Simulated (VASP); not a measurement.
# LuH2 (Fm-3m) in VASP: reference runs, part 2 of 2

VASP 6.6.1. Earlier steps stand in the parts before.

## 6. Equation of state, PBE, 10.41 Å³/atom (volume scaled by 0.98)

Contents of INCAR:

```
PREC = Accurate
ENCUT = 520
EDIFF = 1E-7
ISMEAR = -1
SIGMA = 0.05
LREAL = F
LASPH = T
NELM = 60
ALGO = Normal
ISIF = 2
LWAVE = F
LCHARG = F
GGA = PE
NBANDS = 20
```

Contents of KPOINTS:

```
regular mesh
0
Gamma
  9 9 9
```

Contents of POSCAR:

```
LuH2
1.0
    0.0000000000      2.4996102294      2.4996102294
    2.4996102294      0.0000000000      2.4996102294
    2.4996102294      2.4996102294      0.0000000000
Lu H
1 2
Direct
    0.0000000000      0.0000000000      0.0000000000
    0.7500000000      0.7500000000      0.7500000000
    0.2500000000      0.2500000000      0.2500000000
```

Potentials or basis: VASP PAW PBE potentials, release 64 (Lu, H).

Started as:

```bash
$ cat potpaw_PBE.64/Lu/POTCAR potpaw_PBE.64/H/POTCAR > POTCAR
$ mpirun -np 1 vasp_std > vasp.out
```

Run time: 19 s. Hardware: 1 thread of Intel Xeon Platinum 8559C (Emerald Rapids), shared host; peak memory 0.18 GiB.

Results (log left out):

```yaml
Free_energy: -13.2501 eV
Pressure: 1.5 GPa
Band_gap_on_the_k_mesh: none (metal or under the smearing width)
```

## 7. Equation of state, PBE, 10.84 Å³/atom (volume scaled by 1.02)

Contents of INCAR:

```
SYSTEM = LuH2
PREC     = Accurate       ! precision mode
ENCUT    = 520            ! plane-wave cutoff, eV
EDIFF    = 1E-7           ! SCF threshold, eV
ISMEAR   = -1             ! smearing method
SIGMA    = 0.05           ! smearing width, eV
LREAL    = .False.        ! projectors in reciprocal space
LASPH    = .True.         ! aspherical terms in the spheres
NELM     = 60             ! most SCF steps
ALGO     = Normal         ! electronic algorithm
ISIF     = 2              ! what is computed and relaxed
LWAVE    = .False.        ! write WAVECAR
LCHARG   = .False.        ! write CHGCAR
GGA      = PE             ! functional
NBANDS   = 20             ! bands
```

Contents of KPOINTS:

```
regular mesh
0
Gamma
  9 9 9
  0 0 0
```

Contents of POSCAR:

```
LuH2
1.0
    0.0000000000      2.5331660486      2.5331660486
    2.5331660486      0.0000000000      2.5331660486
    2.5331660486      2.5331660486      0.0000000000
Lu H
1 2
Direct
    0.0000000000      0.0000000000      0.0000000000
    0.7500000000      0.7500000000      0.7500000000
    0.2500000000      0.2500000000      0.2500000000
```

Started as:

```bash
$ cat potpaw_PBE.64/Lu/POTCAR potpaw_PBE.64/H/POTCAR > POTCAR
$ mpirun -np 1 vasp_std > vasp.out
```

Run time: 20 s. Hardware: 1 thread of Intel Xeon Platinum 8559C (Emerald Rapids), shared host; peak memory 0.18 GiB.

Results (log left out):

```yaml
Free_energy: -13.2485 eV
Pressure: -2.1 GPa
Band_gap_on_the_k_mesh: none (metal or under the smearing width)
```

## 8. Equation of state, PBE, 11.05 Å³/atom (volume scaled by 1.04)

Contents of INCAR:

```
PREC = Accurate
ENCUT = 520
EDIFF = 1E-7
ISMEAR = -1
SIGMA = 0.05
LREAL = False
LASPH = True
NELM = 80
ALGO = Normal
ISIF = 2
LWAVE = False
LCHARG = False
GGA = PE
NBANDS = 20
```

Contents of KPOINTS:

```
Automatic mesh
0
Gamma
  9 9 9
```

Contents of POSCAR:

```
LuH2
1.0
    0.0000000000      2.5496156397      2.5496156397
    2.5496156397      0.0000000000      2.5496156397
    2.5496156397      2.5496156397      0.0000000000
Lu H
1 2
Direct
    0.0000000000      0.0000000000      0.0000000000
    0.7500000000      0.7500000000      0.7500000000
    0.2500000000      0.2500000000      0.2500000000
```

Started as:

```bash
$ cat potpaw_PBE.64/Lu/POTCAR potpaw_PBE.64/H/POTCAR > POTCAR
$ mpirun -np 1 vasp_std > vasp.out
```

It took 19 s on 1 thread of Intel Xeon Platinum 8559C (Emerald Rapids), shared host; peak memory 0.17 GiB.

It converged, with:

- Free energy: -13.2376 eV
- Pressure: -3.7 GPa
- Band gap on the k mesh: none (metal or under the smearing width)

## 9. Equation of state, PBE, 11.26 Å³/atom (volume scaled by 1.06)

Edit INCAR of step 8 so:

```diff
@@ -7,3 +7,3 @@
 LASPH = True
-NELM = 80
+NELM = 60
 ALGO = Normal
```

Contents of KPOINTS:

```
regular mesh
0
Gamma
  9 9 9
```

Contents of POSCAR:

```
LuH2
1.0
    0.0000000000      2.5658556676      2.5658556676
    2.5658556676      0.0000000000      2.5658556676
    2.5658556676      2.5658556676      0.0000000000
Lu H
1 2
Direct
    0.0000000000      0.0000000000      0.0000000000
    0.7500000000      0.7500000000      0.7500000000
    0.2500000000      0.2500000000      0.2500000000
```

Potentials or basis: VASP PAW PBE potentials, release 64 (Lu, H).

Started as:

```bash
$ cat potpaw_PBE.64/Lu/POTCAR potpaw_PBE.64/H/POTCAR > POTCAR
$ mpirun -np 1 vasp_std > vasp.out
```

OUTCAR:

```text
PREC = Accurate
   ENCUT = 520
   EDIFF = 1E-7
   ISMEAR = -1
   LREAL = False
   LASPH = True
   NELM = 60
   ISIF = 2
   GGA = PE

 ion  position               nearest neighbor table
   1  0.000  0.000  0.000-   2 2.22   2 2.22   2 2.22   2 2.22   3 2.22   3 2.22   3 2.22   3 2.22

   2  0.750  0.750  0.750-   1 2.22   1 2.22   1 2.22   1 2.22
   3  0.250  0.250  0.250-   1 2.22   1 2.22   1 2.22   1 2.22

  LATTYP: Found a face centered cubic cell.
 ALAT       =     5.1317113352

  Lattice vectors:

 A1 = (   0.0000000000,   2.5658556676,   2.5658556676)
 A2 = (   2.5658556676,   0.0000000000,   2.5658556676)
 A3 = (   2.5658556676,   2.5658556676,   0.0000000000)

Analysis of symmetry for initial positions (statically):
=====================================================================
 Subroutine PRICEL returns:
 Original cell was already a primitive cell.

 Routine SETGRP: Setting up the symmetry group for a
 face centered cubic supercell.

 Subroutine GETGRP returns: Found 48 space group operations
 (whereof 48 operations were pure point group operations)
 out of a pool of 48 trial point group operations.

The static configuration has the point symmetry O_h .

Analysis of symmetry for dynamics (positions and initial velocities):
=====================================================================
 Subroutine PRICEL returns:
 Original cell was already a primitive cell.

 Routine SETGRP: Setting up the symmetry group for a
 face centered cubic supercell.

 Subroutine GETGRP returns: Found 48 space group operations
 (whereof 48 operations were pure point group operations)
 out of a pool of 48 trial point group operations.

The dynamic configuration has the point symmetry O_h .

 Subroutine INISYM returns: Found 48 space group operations
 (whereof 48 operations are pure point group operations),
 and found     1 'primitive' translations

----------------------------------------------------------------------------------------

                                     Primitive cell

  volume of cell :      33.7852

  direct lattice vectors                    reciprocal lattice vectors
     0.000000000  2.565855668  2.565855668    -0.194866768  0.194866768  0.194866768
     2.565855668  0.000000000  2.565855668     0.194866768 -0.194866768  0.194866768
     2.565855668  2.565855668  0.000000000     0.194866768  0.194866768 -0.194866768

  length of vectors
     3.628667884  3.628667884  3.628667884     0.337519142  0.337519142  0.337519142

  position of ions in fractional coordinates (direct lattice)
     0.000000000  0.000000000  0.000000000
     0.750000000  0.750000000  0.750000000
     0.250000000  0.250000000  0.250000000

  ion indices of the primitive-cell ions
   primitive index   ion index
                 1           1
                 2           2
                 3           3

----------------------------------------------------------------------------------------

 KPOINTS: regular mesh

Automatic generation of k-mesh.
 Grid dimensions read from file:
 generate k-points for:    9    9    9

 Generating k-lattice:

  Cartesian coordinates                     Fractional coordinates (reciprocal lattice)
    -0.021651863  0.021651863  0.021651863     0.111111111  0.000000000  0.000000000
     0.021651863 -0.021651863  0.021651863     0.000000000  0.111111111  0.000000000
     0.021651863  0.021651863 -0.021651863     0.000000000  0.000000000  0.111111111

  Length of vectors
     0.037502127  0.037502127  0.037502127

  Shift w.r.t. Gamma in fractional coordinates (k-lattice)
     0.000000000  0.000000000  0.000000000

 Subroutine IBZKPT returns following result:
 ===========================================

 Found     35 irreducible k-points:

 Following reciprocal coordinates:
            Coordinates               Weight
  0.000000  0.000000  0.000000      1.000000
  0.111111  0.000000  0.000000      8.000000
  0.222222  0.000000  0.000000      8.000000
  0.333333  0.000000  0.000000      8.000000
  0.444444  0.000000  0.000000      8.000000
  0.111111  0.111111  0.000000      6.000000
[... 27 lines left out ...]
 -0.333333  0.444444  0.111111     24.000000
 -0.333333  0.444444  0.222222     24.000000
   k-points           NKPTS =     35   k-points in BZ     NKDIM =     35   number of bands    NBANDS=     20
   number of dos      NEDOS =    301   number of ions     NIONS =      3
   total plane-waves  NPLWV =  21952
   dimension x,y,z NGX =    28 NGY =   28 NGZ =   28
   dimension x,y,z NGXF=    56 NGYF=   56 NGZF=   56
   ions per type =               1   2
   NGX,Y,Z   is equivalent  to a cutoff of  12.83, 12.83, 12.83 a.u.
   NGXF,Y,Z  is equivalent  to a cutoff of  25.66, 25.66, 25.66 a.u.
 SYSTEM =  unknown system
   PREC   = accura    normal or accurate (medium, high low for compatibility)
   ISTART =      0    job   : 0-new  1-cont  2-samecut
   ICHARG =      2    charge: 1-file 2-atom 10-const
   ISPIN  =      1    spin polarized calculation?
   LNONCOLLINEAR =      F non collinear calculations
   LSORBIT =      F    spin-orbit coupling
   LASPH  =      T    aspherical Exc in radial PAW
   ENCUT  =  520.0 eV  38.22 Ry    6.18 a.u.   6.75  6.75  6.75*2*pi/ulx,y,z
   NELM   =     60;   NELMIN=  2; NELMDL= -5     # of ELM steps
   EDIFF  = 0.1E-06   stopping-criterion for ELM
   LREAL  =      F    real-space projection
   EDIFFG = 0.1E-05   stopping-criterion for IOM
   NSW    =      0    number of steps for IOM
   IBRION =     -1    ionic relax: 0-MD 1-quasi-New 2-CG
   NFREE  =      0    steps in history (QN), initial steepest desc. (CG)
   ISIF   =      2    stress and relaxation
   ISYM   =      2    0-nonsym 1-usesym 2-fastsym
   POTIM  = 0.5000    time-step for ionic-motion
   TEBEG  =    0.0;   TEEND  =   0.0 temperature during run
   PSTRESS=    0.0 pullay stress
   NELECT =      27.0000    total number of electrons
   NUPDOWN=      -1.0000    fix difference up-down
   EMIN   =  10.00;   EMAX   =-10.00  energy-range for DOS
   EFERMI =   0.00;   METHOD = LEGACY
   ISMEAR =    -1;   SIGMA  =   0.05  broadening in eV -4-tet -1-fermi 0-gaus
   EFERMI_NEDOS =   21; number of points for ismear=-14 and -15
   IALGO  =     38    algorithm
   IMIX   =      4    mixing-type and parameters
     AMIX     =   0.40;   BMIX     =  1.00
     AMIX_MAG =   1.60;   BMIX_MAG =  1.00
  volume/ion in A,a.u.               =      11.26        76.00
  Fermi-wavevector in a.u.,A,eV,Ry     =   1.519220  2.870909 31.402627  2.308028
  Thomas-Fermi vector in A             =   2.628235
   LORBIT       =      0    0 simple, 1 ext, 2 COOP (PROOUT), +10 PAW based schemes
   GGA     = PE    functional components
   LHFCALC =     F    Hartree Fock is set to
   AEXX    =    0.0000 exact exchange contribution
   IVDW    =     0    specifies the selected vdW correction
   LEPSILON=     F    determine dielectric tensor
   LRPA    =     F    only Hartree local field effects (RPA)
 non-spin polarized calculation
  energy-cutoff  :      520.00
  volume of cell :       33.79
 maximum number of plane-waves:       941
   NGX = 13   NGY = 13   NGZ = 13

 number of electron      27.0000001 magnetization

 Free energy of the ion-electron system (eV)
  ---------------------------------------------------
  ext. energy  EPLUGINS =         0.00000000
  ---------------------------------------------------
  free energy    TOTEN  =       -13.22080772 eV

  energy without entropy =      -13.21401417  energy(sigma->0) =      -13.21741094

 E-fermi :   2.4910     XC(G=0): -10.7587

 val. band max:        2.4849629536   @ k =  -0.3333   0.2222   0.0000
 cond. band min:       2.5757552231   @ k =  -0.4444   0.2222   0.1111
 fundamental gap:      0.0907922695
 Fermi energy:         2.4910001069

 k-point     1 :       0.0000    0.0000    0.0000
  band No.  band energies     occupation
      1     -53.9066      2.00000
      2     -24.4372      2.00000
      3     -24.4372      2.00000
      4     -24.4372      2.00000
      5      -6.6042      2.00000
      6      -2.8968      2.00000
[... 12 lines left out ...]
     19      11.9425      0.00000
     20      14.4214      0.00000
[... 760 lines left out ...]
 k-point    35 :      -0.3333    0.4444    0.2222
  band No.  band energies     occupation
      1     -53.8856      2.00000
      2     -24.6925      2.00000
      3     -24.6453      2.00000
      4     -24.5505      2.00000
      5      -2.8577      2.00000
      6      -2.8132      2.00000
[... 12 lines left out ...]
     19       9.2332      0.00000
     20      12.4550      0.00000

------------------------ aborting loop because EDIFF is reached ----------------------------------------

  FORCE on cell =-STRESS in cart. coord.  units (eV):
  Direction    XX          YY          ZZ          XY          YZ          ZX
  --------------------------------------------------------------------------------------
  -------------------------------------------------------------------------------------
  Total       -1.0707126     -1.0707126     -1.0707126      0.0000000     -0.0000000     -0.0000000
  in kB      -50.7758089    -50.7758089    -50.7758089      0.0000000     -0.0000000     -0.0000000
  external PRESSURE =     -50.7758089 kB  Pullay stress =       0.0000000 kB

 VOLUME and BASIS-vectors are now :
 -----------------------------------------------------------------------------
  energy-cutoff  :      520.00
  volume of cell :       33.79
      direct lattice vectors                 reciprocal lattice vectors
     0.000000000  2.565855668  2.565855668    -0.194866768  0.194866768  0.194866768
     2.565855668  0.000000000  2.565855668     0.194866768 -0.194866768  0.194866768
     2.565855668  2.565855668  0.000000000     0.194866768  0.194866768 -0.194866768

 POSITION                                       TOTAL-FORCE (eV/Angst)
 -----------------------------------------------------------------------------------
      0.00000      0.00000      0.00000         0.000000      0.000000      0.000000
      3.84878      3.84878      3.84878        -0.000000     -0.000000     -0.000000
      1.28293      1.28293      1.28293         0.000000      0.000000      0.000000
 -----------------------------------------------------------------------------------
    total drift:                               -0.000000     -0.000000     -0.000000

  FREE ENERGIE OF THE ION-ELECTRON SYSTEM (eV)
  ---------------------------------------------------
  free  energy   TOTEN  =       -13.2208077241 eV

  energy  without entropy=      -13.2140141654  energy(sigma->0) =      -13.21741094
```

OSZICAR:

```text
N       E                     dE             d eps       ncg     rms          rms(c)
DAV:   1     0.100615003613E+03    0.10062E+03   -0.10882E+04  1764   0.439E+03
DAV:   2    -0.517936675551E+01   -0.10579E+03   -0.10273E+03  1444   0.423E+02
DAV:   3    -0.136805733109E+02   -0.85012E+01   -0.84076E+01  1620   0.815E+01
DAV:   4    -0.140022739843E+02   -0.32170E+00   -0.32012E+00  2008   0.135E+01
DAV:   5    -0.140074170799E+02   -0.51431E-02   -0.51419E-02  1624   0.171E+00    0.711E+00
DAV:   6    -0.133928918929E+02    0.61453E+00   -0.68972E-01  2224   0.207E+01    0.357E+00
DAV:   7    -0.132160649347E+02    0.17683E+00   -0.36012E-01  2284   0.932E+00    0.566E-01
DAV:   8    -0.132201846216E+02   -0.41197E-02   -0.70670E-02  1960   0.221E+00    0.270E-01
DAV:   9    -0.132209088647E+02   -0.72424E-03   -0.27785E-03  2360   0.103E+00    0.603E-02
DAV:  10    -0.132207711167E+02    0.13775E-03   -0.53842E-04  2224   0.553E-01    0.455E-02
DAV:  11    -0.132208090859E+02   -0.37969E-04   -0.87488E-05  2140   0.131E-01    0.146E-02
DAV:  12    -0.132208078406E+02    0.12453E-05   -0.11938E-05  2172   0.511E-02    0.318E-03
DAV:  13    -0.132208077123E+02    0.12831E-06   -0.21545E-06  2088   0.146E-02    0.988E-04
DAV:  14    -0.132208077241E+02   -0.11818E-07   -0.48392E-08  1024   0.195E-03
   1 F= -.13220808E+02 E0= -.13217411E+02  d E =-.679356E-02
```

stdout:

```text
POSCAR found type information on POSCAR LuH
 POSCAR found :  2 types and       3 ions
 scaLAPACK will be used
 LDA part: xc-table for (Slater+PW92), standard interpolation
 POSCAR, INCAR and KPOINTS ok, starting setup
 FFT: planning ... GRIDC
 FFT: planning ... GRID_SOFT
 FFT: planning ... GRID
 WAVECAR not read
 entering main loop
```

It took 19 s on 1 thread of Intel Xeon Platinum 8559C (Emerald Rapids), shared host; peak memory 0.18 GiB.

What came out:

```yaml
Free_energy: -13.2208 eV
Pressure: -5.1 GPa
Band_gap_on_the_k_mesh: none (metal or under the smearing width)
```

## 10. Equation of state, PBE

No new run: the results of the series are fitted here.

Results:

| Quantity | Value |
| --- | --- |
| Equilibrium volume | 10.60 Å³/atom |
| Bulk modulus | 91 GPa |
| Pressure derivative of the bulk modulus | 3.8 |

Energy against volume, from the lowest point:
| volume (Å³/atom) | energy (meV/atom) |
| --- | --- |
| 9.987 | 10.98 |
| 10.199 | 4.51 |
| 10.412 | 0.94 |
| 10.624 | 0.00 |
| 10.837 | 1.47 |
| 11.049 | 5.10 |
| 11.262 | 10.71 |

## 11. The runs side by side

```tsv
task	cell	gap on the mesh (eV)	pressure (GPa)
single point	as given	none	-0.4
single point	atoms moved at random, drawn with an rms of 0.05 Å	none	-0.3
equation of state	as given	-	-
```

Alike in all rows: level PBE; potentials or basis VASP PAW PBE potentials, release 64 (Lu, H); no spin polarisation; k mesh 9 × 9 × 9; cutoff (eV) 520; smearing fermi-dirac 0.05 eV.

Absolute energies hang on the potentials; compare differences alone.
